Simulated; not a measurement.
## Calculated gradients around a point defect for ZrO2 with phosphorus replacing O

Defect: phosphorus replacing O, cell charge -1, 24 atoms; a supercell of ZrO2 (fluorite type, Fm-3m) built from a Materials Project structure (computed, not necessarily an observed phase), with the ions relaxed around the defect (PBE).

Space group F-43m (No. 216); a = 10.1803 Å.

```
site  Wyckoff  site symmetry       x       y       z
 Zr1      16e            .3m  0.3683  0.1317  0.3683
 Zr4      16e            .3m  0.8773  0.8773  0.6227
   P       4a           -43m  0.5000  0.0000  0.5000
 O10      24g           2.mm  0.7500  0.0035  0.7500
 O16       4b           -43m  0.0000  0.5000  0.0000
 O17       4d           -43m  0.7500  0.7500  0.7500
 O18      24f           2.mm  0.0000  0.7379  0.0000
 O24       4c           -43m  0.2500  0.2500  0.2500
```

One atom of each set is listed; the run and its k-mesh use a cell of 24 atoms with edges of 7.20, 7.20, 7.20 Å.

All values are calculated (DFT, PBE, plane waves and PAW, scalar-relativistic, 420 eV cutoff, Γ-centred 3×3×3 k-points, Fermi–Dirac smearing 0.01 eV, cell charge -1), not measured.

V_zz is the principal component of the electric field gradient with the largest magnitude, η = (V_xx − V_yy)/V_zz and C_Q = eQV_zz/h.

Moments used: Q(91Zr) = -176.0 mb; Q(17O) = -25.58 mb. A dash for C_Q marks nuclei without such a moment.

(1) List the sites by distance from the defect with their parameters.

Answers

(1) The run is not spin-polarised.

| site | atoms alike | distance (Å) | V_zz (10²¹ V/m²) | η | C_Q (MHz) |
| --- | --- | --- | --- | --- | --- |
| P | 1 | 0.00 | 0.00 | – | – |
| Zr1 | 4 | 2.32 | -7.89 | 0.00 | 33.6 |
| O18 | 6 | 2.67 | 0.84 | 0.66 | -0.521 |
| O10 | 6 | 3.60 | 0.41 | 0.46 | -0.254 |
| Zr4 | 4 | 4.23 | 0.26 | 0.00 | -1.13 |
| O17 | 1 | 4.41 | 0.00 | – | 0 |
| O24 | 1 | 4.41 | 0.00 | – | 0 |
| O16 | 1 | 5.09 | 0.00 | – | 0 |

In the pure host every site is cubic and has no gradient, so all of these come from the defect and its images.

The impurity has 4 Zr at 2.32 Å.

The defect repeats with the cell of 24 atoms, so it feels its images. O10, Zr4, O17, O24 and O16 lie about as near to a second image as to the first, so V_zz and η there (zeros too) aren't those beside a lone defect. The relaxation keeps the site symmetry -43m of the start, so the impurity can't leave its site; a start off the site could end lower. This high-symmetry form of ZrO2 is unstable when cold, to shifts of the oxygen columns, towards the tetragonal form. The symmetry of the cell holds that distortion back, wholly or in part, and it would change the field gradients, the more the larger the distortion. A uniform background compensates the cell's charge. Without spin–orbit coupling (the program notes it for Zr) the gradients can shift by some per cent, and by up to a factor of two, as the program warns. The cell keeps the host's lattice, and with the defect in it the PBE pressure is 17 GPa (in a charged cell this depends on the convention for the mean potential).

Cost: a run of the calculation behind this (24 atoms in its input) took 64 s on one thread of Arm Neoverse V1. Command: `dft run input.yaml --threads 1 --pin off --max-ram 2560MiB --backend cpu --events-out ev --progress --plain --runs-dir out`. The machine was shared with other jobs. The program was a development build.
